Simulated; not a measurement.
**What a change of settings does to a run on LaAs**

The cell is COD entry 9008656, as deposited and not checked against the literature; nothing was relaxed. The listed cell was then made from it by scaling, straining or moving an atom.

First run: DFT, PBE, all-electron LAPW, scalar-relativistic.

Command: `dft run input.yaml --threads 1 --pin off --max-ram 2048MiB --backend cpu --events-out ev --progress --plain --runs-dir out` The run took 15 s on 1 thread of AMD EPYC 9R45 96-Core Processor (Zen 5) (shared host), peak memory 0.67 GiB.

```yaml
crystal:
  lattice:
    - [-0.030625, 3.0471875, 3.0471875]
    - [3.0471875, -0.030625, 3.0471875]
    - [3.0471875, 3.0471875, -0.030625]
  atoms:
    - { symbol: La, position: [0.0, 0.0, 0.0] }
    - { symbol: As, position: [0.5, 0.5, 0.5] }
kpoints:
  mp_grid: { grid: [12, 12, 12] }
scf:
  occupations: { method: fermi_dirac, width: 0.05 }
hamiltonian:
  xc: pbe
  pseudopotentials: { kind: all_electron, lapw: { basis_error: 0.001 } }
output:
  forces: true
  stress: true
  eigenvalues: true
```

Result: converged; pressure 2.37 GPa; no gap on the k mesh; 10 SCF iterations.

No spin–orbit coupling, which matters for the heavy atoms here.

The input is then changed:

```diff
@@ -7,4 +7,5 @@
     - { symbol: La, position: [0.0, 0.0, 0.0] }
     - { symbol: As, position: [0.5, 0.5, 0.5] }
+  symmetry: { detect: false }
 kpoints:
   mp_grid: { grid: [12, 12, 12] }
@@ -12,5 +13,5 @@
   occupations: { method: fermi_dirac, width: 0.05 }
 hamiltonian:
-  xc: pbe
+  xc: r2scan
   pseudopotentials: { kind: all_electron, lapw: { basis_error: 0.001 } }
 output:
```

What does the second run give?

It converged; pressure 2.79 GPa; no gap on the k mesh; 8 SCF iterations.

The results part of its log:

```
SCF 1 converged in 8 iterations: F = -292675.199299 eV  dr2 = 4.16e-8
SCF converged after 8 iterations
Free energy (F): -292675.199299 eV
Harris-Foulkes:  -292675.199299 eV  (|F-HF|=5.24e-10)
Internal energy: -292675.198567 eV  (E = F + TS)
E sigma→0 (E₀):  -292675.198933 eV
Entropy (-TS):   -0.000732 eV (-0.366 meV/atom)
Fermi energy:    12.342640 eV
--- Per-component energies (eV) ---
  E_band       = -3749.848344
  E_kinetic    = 309748.891925
  E_xc         = -7875.348359
  E_electrostatic = -594548.742134  (all electrons and nuclei)
  E_smearing   = -0.000732  (= −TS)
  E_closure    = 0.000000  (closes the sum)
  Σ components = -292675.199299   (vs F -292675.199299, Δ=0.00e0)
  Basis errors (estimates in eV, not in F): energy 6.9e-4 per atom: plane waves 6.4e-4 (4.8e-4 summed), levels above the bands 3.1e-29, relativity 2.2e-7, radial functions 5.2e-5, core shells 2.3e-11; eigenvalues (radial functions only) 1.4e-6; not estimated: angular momenta, meshes, grids; target (lapw.basis_error) 1.0e-3; muffin-tin radii As 1.512 Å, La 1.551 Å
--- Forces (eV/Å), atoms counted from 1 ---
  atom   1  La     0.00000000     0.00000000    -0.00000000
  atom   2  As     0.00000000    -0.00000000     0.00000000
  max |Σ_I F_I| component: 9.83e-14 eV/Å
--- Stress (GPa, compression-positive) ---
        2.787271       0.315199       0.315201
        0.315199       2.787272       0.315200
        0.315201       0.315200       2.787275
  P = ⅓ Tr σ = 2.7873 GPa (27.873 kbar)
--- Band table (eV; the first three rows and the last of 868) ---
  k-point 0: bands = ["-252.2071", "-184.3449", "-184.3438", "-184.3438", "-176.4243", "-117.9323", "-117.9323", "-117.9322", "-85.9493", "-85.9487", "-85.9487", "-85.9265", "-85.9265", "-22.3177", "-22.3177", "-22.3053", "-22.3053", "-22.3049", "-20.8161", "-3.9495", "-3.9495", "-3.9415", "1.9689", "12.3225", "12.3225", "12.3859", "14.1376", "14.1376", "14.2709", "15.0409", "15.0409", "15.1326"]
  k-point 1: bands = ["-252.2071", "-184.3449", "-184.3438", "-184.3438", "-176.4243", "-117.9323", "-117.9323", "-117.9322", "-85.9493", "-85.9487", "-85.9487", "-85.9265", "-85.9265", "-22.3177", "-22.3177", "-22.3053", "-22.3052", "-22.3049", "-20.8133", "-3.9986", "-3.9512", "-3.9446", "2.0609", "11.9579", "12.0838", "12.1479", "14.1763", "14.2430", "14.3606", "15.1878", "15.1925", "15.2282"]
  k-point 2: bands = ["-252.2071", "-184.3449", "-184.3438", "-184.3438", "-176.4243", "-117.9323", "-117.9323", "-117.9322", "-85.9493", "-85.9487", "-85.9487", "-85.9265", "-85.9265", "-22.3178", "-22.3178", "-22.3052", "-22.3052", "-22.3048", "-20.8055", "-4.1294", "-3.9558", "-3.9508", "2.3117", "11.1790", "11.5923", "11.6664", "14.2397", "14.4997", "14.5990", "15.3833", "15.3963", "15.4019"]
  k-point 867: bands = ["-252.2071", "-184.3449", "-184.3438", "-184.3438", "-176.4243", "-117.9323", "-117.9323", "-117.9322", "-85.9493", "-85.9487", "-85.9487", "-85.9265", "-85.9265", "-22.3181", "-22.3181", "-22.3048", "-22.3048", "-22.3048", "-20.7702", "-4.6059", "-3.9834", "-3.9834", "3.3991", "9.0117", "10.3518", "10.3518", "14.9982", "15.2817", "15.2817", "15.5640", "15.5640", "15.6423"]
```
